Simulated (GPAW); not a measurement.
# LaSe (Fm-3m) in GPAW: single point with PBE

Aim: the single point of LaSe with PBE.

All numbers are computed with GPAW 26.7.0; they aren't measurements. Logs are shortened: lines on timing, memory, paths and dates and some standing lists are left out, and cuts for length are marked. The log counts tension as positive stress, the text compression.

**1. Starting point**

The structure is cubic, space group Fm-3m (No. 225). Conventional cell: a = 6.060 Å, b = 6.060 Å, c = 6.060 Å, α = 90.00°, β = 90.00°, γ = 90.00°. Around La (site symmetry m-3m) lie 6 Se at 3.03 Å. Around Se (site symmetry m-3m) lie 6 La at 3.03 Å.

**2. Single point, PBE**

File run.py:

```python
from ase.dft.bandgap import bandgap
from ase.io import read, write
from ase.units import GPa
from gpaw import GPAW, PW

atoms = read('POSCAR')

calc = GPAW(mode=PW(800),
            xc='PBE',
            kpts={'size': (8, 8, 8), 'gamma': True},
            occupations={'name': 'methfessel-paxton', 'order': 0, 'width': 0.022},
            nbands=21,
            convergence={'density': 1e-05, 'energy': 1e-05},
            maxiter=150,
            txt='gpaw.txt')
atoms.calc = calc
energy = atoms.get_potential_energy()
forces = atoms.get_forces()
stress = atoms.get_stress()
calc.write('gs.gpw')
write('result.traj', atoms)
print(f'Energy: {energy:.6f} eV')
print('Forces (eV/A):')
print(forces.round(4))
print('Stress (GPa):', (stress / GPa).round(3))
print('Fermi level:', round(calc.get_fermi_level(), 4), 'eV')
print(f'Gap: {bandgap(calc)[0]:.4f} eV, direct: {bandgap(calc, direct=True)[0]:.4f} eV')
```

File POSCAR:

```
LaSe
1.0
    0.0000000000      3.0300000000      3.0300000000
    3.0300000000      0.0000000000      3.0300000000
    3.0300000000      3.0300000000      0.0000000000
La Se
1 1
Direct
    0.0000000000      0.0000000000      0.0000000000
    0.5000000000      0.5000000000      0.5000000000
```

Potentials or basis: GPAW PAW data sets (gpaw-data 1.2.1), pw.

Launch:

```sh
OMP_NUM_THREADS=1 python run.py
```

gpaw.txt:

```text
__  _  _
 | _ |_)|_||  |
 |__||  | ||/\| - 26.7.0

Input parameters:
  mode=PW(ecut=800.0),
  convergence={'density': 1e-05, 'energy': 1e-05},
  kpts=MonkhorstPack(size=(8, 8, 8), gamma=True),
  maxiter=150,
  nbands=21,
  occupations=Occupations(name='methfessel-paxton', order=0, width=0.022),
  xc=XC(name='PBE')

Diagonalizing LCAO Hamiltonian
Converting LCAO to pw mode

                Se

       La

Atoms  # Å, Bohr magnetons
|   | symbol |        x |        y |        z |    initial magnetic moments |
|---|--------|----------|----------|----------|-----------------------------|
| 0 |     La | 0.000000 | 0.000000 | 0.000000 | ( 0.0000,  0.0000,  0.0000) |
| 1 |     Se | 3.030000 | 3.030000 | 3.030000 | ( 0.0000,  0.0000,  0.0000) |

Unit cell  # Å
| periodic |        x |        y |        z |  lengths |    angles |
|----------|----------|----------|----------|----------|-----------|
|      yes | 0.000000 | 3.030000 | 3.030000 | 4.285067 | 60.000000 |
|      yes | 3.030000 | 0.000000 | 3.030000 | 4.285067 | 60.000000 |
|      yes | 3.030000 | 3.030000 | 0.000000 | 4.285067 | 60.000000 |

Number of symmetries: 48
Symmetry operations  # r_c * U_cc + t_c -> r_c
|    | kind |            matrix            |
|----|------|------------------------------|
|  0 |  σ   |  1, 0, 0,  1, 0,-1,  1,-1, 0 |
|  1 |  C2  |  1, 0, 0,  1,-1, 0,  1, 0,-1 |
|  2 |  E   |  1, 0, 0,  0, 1, 0,  0, 0, 1 |
|  3 |  σ   |  1, 0, 0,  0, 0, 1,  0, 1, 0 |
|  4 |  C4  |  1, 0,-1,  1, 0, 0,  1,-1, 0 |
|  5 |  S6  |  1, 0,-1,  1,-1, 0,  1, 0, 0 |
|  6 |  σ   |  1, 0,-1,  0, 1,-1,  0, 0,-1 |
|  7 |  C3  |  1, 0,-1,  0, 0,-1,  0, 1,-1 |
|  8 |  S6  |  1,-1, 0,  1, 0, 0,  1, 0,-1 |
|  9 |  C4  |  1,-1, 0,  1, 0,-1,  1, 0, 0 |
| 10 |  C3  |  1,-1, 0,  0,-1, 1,  0,-1, 0 |
| 11 |  σ   |  1,-1, 0,  0,-1, 0,  0,-1, 1 |
| 12 |  σ   |  0, 1, 0,  1, 0, 0,  0, 0, 1 |
| 13 |  C4  |  0, 1, 0,  0, 1,-1, -1, 1, 0 |
| 14 |  C3  |  0, 1, 0,  0, 0, 1,  1, 0, 0 |
| 15 |  S6  |  0, 1, 0, -1, 1, 0,  0, 1,-1 |
| 16 |  C2  |  0, 1,-1,  1, 0,-1,  0, 0,-1 |
| 17 |  σ   |  0, 1,-1,  0, 1, 0, -1, 1, 0 |
| 18 |  S4  |  0, 1,-1,  0, 0,-1,  1, 0,-1 |
| 19 |  C4  |  0, 1,-1, -1, 1, 0,  0, 1, 0 |
| 20 |  C3  |  0, 0, 1,  1, 0, 0,  0, 1, 0 |
| 21 |  σ   |  0, 0, 1,  0, 1, 0,  1, 0, 0 |
| 22 |  S6  |  0, 0, 1,  0,-1, 1, -1, 0, 1 |
| 23 |  C4  |  0, 0, 1, -1, 0, 1,  0,-1, 1 |
| 24 |  S4  |  0, 0,-1,  1, 0,-1,  0, 1,-1 |
| 25 |  C3  |  0, 0,-1,  0, 1,-1,  1, 0,-1 |
| 26 |  C2  |  0, 0,-1,  0,-1, 0, -1, 0, 0 |
| 27 |  S6  |  0, 0,-1, -1, 0, 0,  0,-1, 0 |
| 28 |  S4  |  0,-1, 1,  1,-1, 0,  0,-1, 0 |
| 29 |  C4  |  0,-1, 1,  0, 0, 1, -1, 0, 1 |
| 30 |  C2  |  0,-1, 1,  0,-1, 0,  1,-1, 0 |
| 31 |  σ   |  0,-1, 1, -1, 0, 1,  0, 0, 1 |
| 32 |  C3  |  0,-1, 0,  1,-1, 0,  0,-1, 1 |
| 33 |  S6  |  0,-1, 0,  0, 0,-1, -1, 0, 0 |
| 34 |  S4  |  0,-1, 0,  0,-1, 1,  1,-1, 0 |
| 35 |  C2  |  0,-1, 0, -1, 0, 0,  0, 0,-1 |
| 36 |  C2  | -1, 1, 0,  0, 1, 0,  0, 1,-1 |
| 37 |  S6  | -1, 1, 0,  0, 1,-1,  0, 1, 0 |
| 38 |  S4  | -1, 1, 0, -1, 0, 1, -1, 0, 0 |
| 39 |  C3  | -1, 1, 0, -1, 0, 0, -1, 0, 1 |
| 40 |  S6  | -1, 0, 1,  0, 0, 1,  0,-1, 1 |
| 41 |  C2  | -1, 0, 1,  0,-1, 1,  0, 0, 1 |
| 42 |  C3  | -1, 0, 1, -1, 1, 0, -1, 0, 0 |
| 43 |  S4  | -1, 0, 1, -1, 0, 0, -1, 1, 0 |
| 44 |  C2  | -1, 0, 0,  0, 0,-1,  0,-1, 0 |
| 45 |  i   | -1, 0, 0,  0,-1, 0,  0, 0,-1 |
| 46 |  σ   | -1, 0, 0, -1, 1, 0, -1, 0, 1 |
| 47 |  C2  | -1, 0, 0, -1, 0, 1, -1, 1, 0 |

BZ-sampling:
  Number of BZ points: 512
  Number of IBZ points: 29

  Monkhorst-Pack size: [8, 8, 8]
  Monkhorst-Pack shift: [0.0625, 0.0625, 0.0625]

K-points  # in reciprocal-cell coordinates
|     |                                coordinates |     weight |
|-----|--------------------------------------------|------------|
|   0 | (  0.00000000,   0.00000000,   0.00000000) | 0.00195312 |
|   1 | (  0.12500000,   0.12500000,   0.00000000) | 0.01171875 |
|   2 | (  0.12500000,   0.12500000,   0.12500000) | 0.01562500 |
|   3 | (  0.25000000,   0.12500000,   0.12500000) | 0.02343750 |
|   4 | (  0.25000000,   0.25000000,   0.00000000) | 0.01171875 |
|   5 | (  0.25000000,   0.25000000,   0.12500000) | 0.04687500 |
|   6 | (  0.25000000,   0.25000000,   0.25000000) | 0.01562500 |
|   7 | (  0.37500000,   0.25000000,  -0.37500000) | 0.04687500 |
|   8 | (  0.37500000,   0.25000000,   0.12500000) | 0.04687500 |
|   9 | (  0.37500000,   0.25000000,   0.25000000) | 0.04687500 |
| ... |                                            |            |
|  28 | (  0.50000000,   0.50000000,   0.50000000) | 0.00781250 |

Plane wave coefficients: 2884
Cutoff: 800.0 eV

Spin-components: 1 (collinear spins)
Bands:           21
Projectors:      13
Spin-degeneracy: 2
Datatype:        complex128

Parallelization:
  kpt:    1
  domain: 1
  band:   1

Density:
  Valence electrons: 17.0
  Components: 1
  Grid points: [28 28 28]
  Charge: 0.0  # |e|

Potential:
  Grid points: [28 28 28]

species:
  La:
    name:    Lanthanum
    Z:       57.0
    valence: 11
    core:    46
    charge:  0.0  # [|e|]
    compensation charges:
      type: gauss
      rc: 0.35  # [Å]
      lmax: 2
    cutoffs:
      filter: 1.17  # [Å]
      core: 2.19  # [Å]
    projectors
    | kind |    occ | energy [eV] | rcut [Å] |
    |------|--------|-------------|----------|
    |   5s |  2.000 |     -38.923 |    1.164 |
    |   6s |  2.000 |      -3.679 |    1.164 |
    |   5p |  6.000 |     -22.400 |    1.164 |
    |   6p |  0.000 |      -1.352 |    1.164 |
    |   5d |  1.000 |      -3.090 |    1.164 |
    |   4f |  0.000 |      -4.340 |    1.164 |
    |    d |        |      24.122 |    1.164 |
    |    f |        |      22.872 |    1.164 |

    Using partial waves for La as LCAO basis

  Se:
    name:    Selenium
    Z:       34.0
    valence: 6
    core:    28
    charge:  0.0  # [|e|]
    compensation charges:
      type: gauss
      rc: 0.27  # [Å]
      lmax: 2
    cutoffs:
      filter: 1.77  # [Å]
      core: 2.67  # [Å]
    projectors
    | kind |    occ | energy [eV] | rcut [Å] |
    |------|--------|-------------|----------|
    |   4s |  2.000 |     -17.277 |    0.847 |
    |   4p |  4.000 |      -6.512 |    1.005 |
    |    s |        |       9.935 |    0.847 |
    |    p |        |      20.699 |    1.005 |
    |    d |        |       0.000 |    0.847 |

    Using partial waves for Se as LCAO basis

Reference energy: -297216.654852  # eV

eigensolver:
  PPCG
  Converge bands: occupied
  niter=2

density mixing:
  MSR1-Mixer
  Pratt-step length: 0.05
  Maximum mixing coefficient: 0.75
  Old densities: 10
  SVD Regularization: 0.005
  Good broyden scale: 1.0
  Trust region scale: 1.0
  Backstep threshold: 4.0
  History deletion threshold: 6.0
  Fourier metric: weight=20.0, sigma=0.015

occupation numbers:
  Methfessel-Paxton:
    width: 0.0220  # eV
    order: 0

poisson solver:
  ecut: 6400.0  # eV

xc functional:
  name: PBE with 2 nearest neighbor stencil

convergence criteria:
- Maximum integral of absolute [dens]ity change: 1e-05 electrons / valence electron
- Maximum [total energy] change in last 3 cyles: 1e-05 eV / valence electron
- Maximum integral of absolute [eigenst]ate change: 4e-08 eV^2 / valence electron
maximum number of iterations: 150

SCF iterations
|iter     | |      energy | eigst |  dens |
|---------|-|-------------|-------|-------|
|iter:   1| |  -12.227264 | -0.44 |       |
|iter:   2| |  -12.216113 | -2.61 | -1.32 |
|iter:   3| |  -12.191362 | -1.88 | -1.35 |
|iter:   4| |  -12.192381 | -3.07 | -1.93 |
|iter:   5| |  -12.192083 | -3.71 | -2.25 |
|iter:   6| |  -12.192120 | -4.96 | -3.02 |
|iter:   7| |  -12.192120c| -6.69 | -3.65 |
|iter:   8| |  -12.192120c| -7.69c| -4.56 |
|iter:   9| |  -12.192120c| -8.03c| -4.99 |
|iter:  10| |  -12.192120c| -8.60c| -6.00c|

Converged in 10 steps
Energy contributions relative to reference atoms: (reference = -297216.654852)

Energy contributions:
  Kinetic:          24.401402
  Coulomb:         -21.237903
  Zero:             -0.597583
  External:          0.000000
  Xc:              -14.757811
  Entropy:          -0.000451
  Spinorbit:         0.000000
  ----------------------------
  Free energy:     -12.192346
  Extrapolated:    -12.192120

dipole moment: (-38.667976, -38.667976, -38.667976)  # |e|*Ang

Fermi level: 10.162
Eigenvalues  # (at kpt = [0.000, 0.000, 0.000])
| band index |      eig [eV] | occ [0-2] |
|------------|---------------|-----------|
|          0 |       -23.127 |     2.000 |
|          1 |        -6.712 |     2.000 |
|          2 |        -6.712 |     2.000 |
|          3 |        -6.712 |     2.000 |
|          4 |        -3.992 |     2.000 |
|          5 |         7.203 |     2.000 |
[... 8 lines left out ...]
|         14 |        11.366 |     0.000 |
|         15 |        11.962 |     0.000 |
|        ... |               |           |
|         20 |        12.410 |     0.000 |

No gap
No difference between direct/indirect transitions

Forces  # eV/Ang
|        x |        y |       z |
|----------|----------|---------|
|  0.00000 | -0.00000 | 0.00000 |  # La   0
| -0.00000 | -0.00000 | 0.00000 |  # Se   1

Stress tensor  # eV/Ang^3
|         x |         y |         z |
|-----------|-----------|-----------|
| -0.010875 | -0.000000 | -0.000000 |
| -0.000000 | -0.010875 |  0.000000 |
| -0.000000 |  0.000000 | -0.010875 |

# Writing to gs.gpw (mode='')
```

Run time: 35 s. Hardware: 1 thread of Arm Neoverse V1, shared host; peak memory 0.22 GiB.

Results:

| Item | Value |
| --- | --- |
| Free energy | -12.1923 eV |
| Pressure | 1.7 GPa |
| Band gap on the k mesh | none (metal or under the smearing width) |

Levels at points of the mesh, in eV from the Fermi level:
| k point | band 6 | band 7 | band 8 | band 9 | band 10 | band 11 |
| --- | --- | --- | --- | --- | --- | --- |
| (0.00, 0.00, 0.00) | -2.96 | -2.96 | -2.96 | 0.10 | 0.10 | 0.10 |
| (0.50, 0.50, 0.00) | -3.75 | -3.14 | -3.14 | -1.79 | 1.50 | 1.50 |
| (0.50, 0.50, 0.50) | -5.65 | -4.49 | -4.49 | 0.98 | 1.35 | 1.35 |

Caveat: one-centre terms of the f shell are cut off. The run has no spin-orbit coupling, so splittings on La are missing.
